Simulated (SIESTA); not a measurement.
Input of a SIESTA 5.4.2 run:

File CuO.fdf:

```
SystemName                      Tenorite
SystemLabel                     CuO
NumberOfSpecies                 2
NumberOfAtoms                   4
%block ChemicalSpeciesLabel
  1  29 Cu
  2   8 O
%endblock ChemicalSpeciesLabel

LatticeConstant                 1.0 Ang
%block LatticeVectors
     2.3418500000    -1.7113000000     0.0000000000
     2.3418500000     1.7113000000     0.0000000000
    -0.8500274268     0.0000000000     5.0578693947
%endblock LatticeVectors
AtomicCoordinatesFormat         Ang
%block AtomicCoordinatesAndAtomicSpecies
     0.7459112866    -0.8556500000     2.5289346974  1
     1.1709250000     0.8556500000     0.0000000000  1
     1.7043294299     0.2792841600     3.7934020460  2
     2.1293431433    -0.2792841600     1.2644673487  2
%endblock AtomicCoordinatesAndAtomicSpecies

%block kgrid.MonkhorstPack
   10   0   0  0.0
    0  10   0  0.0
    0   0   5  0.0
%endblock kgrid.MonkhorstPack
XC.Functional                   GGA
XC.Authors                      PBE
PAO.BasisSize                   DZDP
PAO.EnergyShift                 0.003 Ry
Mesh.Cutoff                     800 Ry
OccupationFunction              FD
ElectronicTemperature           0.05 eV
MaxSCFIterations                120
SCF.MustConverge                false
SCF.Mixer.Method                Pulay
SCF.Mixer.Weight                0.25
SCF.Mixer.History               8
SCF.DM.Tolerance                5.0e-05
SCF.H.Tolerance                 1.0e-03 eV
WriteForces                     true
Charge.Mulliken                 end
Charge.Hirshfeld                end
Charge.Voronoi                  end
SaveRho                         true
SaveElectrostaticPotential      true
%block PAO.PolarizationScheme
  Cu non-perturbative
  O non-perturbative
%endblock PAO.PolarizationScheme
%block PAO.Basis
  Cu 5
  n=3 0 2
    2.369 0.000
  n=4 0 2
    7.268 0.000
  n=3 1 2
    2.657 0.000
  n=4 1 2
    7.268 0.000
  n=3 2 2
    4.927 0.000
%endblock PAO.Basis
```

Potentials or basis: PseudoDojo 0.4 standard (PBE files), DZDP (energy shift 0.003 Ry; two zetas on semicore shells).

The run is started by

```console
$ siesta < CuO.fdf > CuO.out 2>&1
```

Task: Predict the Voronoi charges.

Result: Cu +0.50; O -0.50 e.

Task: Predict the Hirshfeld charges.

Result: Cu +0.40; O -0.40 e.

Task: Predict the band gap on the k mesh.

Result: None (metal or under the smearing width).

Stress tensor (GPa, compression positive):
```
 7.21  0.00 -1.85
 0.00  6.75  0.00
-1.85  0.00  6.94
```

Caveat: short orbitals over semicore shells can move pressures by several GPa; the basis of atomic orbitals isn't converged, which shifts pressures, moduli and gaps; the run has no spin polarisation; semilocal functionals often make such compounds metallic where correlation or magnetic order opens a gap, which also shifts bond lengths. With open d or f shells a metallic result of PBE can be an artefact of self-interaction; +U or a hybrid may open a gap.

Cost: the PBE single point behind this (4 atoms in its input) took 75 s of wall time on one thread of Intel Xeon 6975P-C (Granite Rapids). The host was shared, so the time is rough.
